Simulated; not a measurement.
Energy against total moment in NiHg

System: NiHg, an experimental structure (space group P4/mmm); the cell holds 2 atoms. The computed pressure is over 10 GPa in size, so the cell is far from the computed equilibrium volume. Source: COD entry 7221171; the sample's temperature and pressure aren't taken into account, and it need not be the stable phase.

```yaml
crystal:
  lattice:
    - [2.98500, 0.00000, 0.00000]
    - [0.00000, 2.98500, 0.00000]
    - [0.00000, 0.00000, 3.14000]
  atoms:
    - { symbol: Ni, position: [0.50000, 0.50000, 0.50000] }
    - { symbol: Hg, position: [0.00000, 0.00000, 0.00000] }
```

Site labels below count the atoms in this order, from 1.

The calculation used an electronic-structure code, DFT, r2SCAN, PAW, plane waves, scalar-relativistic.

```yaml
plane_wave_cutoff: 500 eV
k_point_mesh: 8×8×8 (Γ-centred)
occupations: Fermi–Dirac smearing, 0.05 eV
```

Moments by site are taken inside atomic spheres; the rest lies between them.

r2SCAN tends to overstate moments and magnetic energies in itinerant metals.

For a metal this mesh leaves errors of several meV/atom.

Each run fixes N↑ − N↓ and starts with that moment spread in parallel over the Ni atoms; no search for lower states follows. F is the free energy per cell, and F(lowest) that of the lowest run, the runs with a free moment included. A row is the solution that its start led to, not a proven minimum at that M. The run at M = 0 starts without moments and gives the spin-unpolarised solution. The cell holds one magnetic atom, so only parallel order fits; orders in a larger cell may lie lower. The program warns that the SCF threshold is loose for stress, so pressures can be off by 0.1 GPa or more.

The run at M = 0.60 μB took 10 s on 2 threads of Arm Neoverse V1, on a shared host, peak memory 0.44 GiB.

```json
{"fixed M (μB/cell)": "0.00", "F − F(lowest) (meV/cell)": "0", "moments of Ni1 (μB)": "0.00", "pressure (GPa)": "12.7"}
{"fixed M (μB/cell)": "0.15", "F − F(lowest) (meV/cell)": "4", "moments of Ni1 (μB)": "0.14", "pressure (GPa)": "12.8"}
{"fixed M (μB/cell)": "0.30", "F − F(lowest) (meV/cell)": "17", "moments of Ni1 (μB)": "0.28", "pressure (GPa)": "13.1"}
{"fixed M (μB/cell)": "0.45", "F − F(lowest) (meV/cell)": "44", "moments of Ni1 (μB)": "0.41", "pressure (GPa)": "13.5"}
{"fixed M (μB/cell)": "0.60", "F − F(lowest) (meV/cell)": "96", "moments of Ni1 (μB)": "0.55", "pressure (GPa)": "14.4"}
{"fixed M (μB/cell)": "0.75", "F − F(lowest) (meV/cell)": "167", "moments of Ni1 (μB)": "0.68", "pressure (GPa)": "15.6"}
{"fixed M (μB/cell)": "0.90", "F − F(lowest) (meV/cell)": "254", "moments of Ni1 (μB)": "0.79", "pressure (GPa)": "16.7"}
{"fixed M (μB/cell)": "1.05", "F − F(lowest) (meV/cell)": "356", "moments of Ni1 (μB)": "0.90", "pressure (GPa)": "17.8"}
{"fixed M (μB/cell)": "1.20", "F − F(lowest) (meV/cell)": "488", "moments of Ni1 (μB)": "1.00", "pressure (GPa)": "19.1"}
```

The lowest fixed-moment run is the one at M = 0.00 μB (0 meV). With the constraint released: “usual moment scaled by 0.1, free total moment [Ni1 0.20 μB]” ends at 0.00 μB, 0 meV; “usual moment, free total moment [Ni1 2.00 μB]” ends at 0.00 μB, 0 meV.
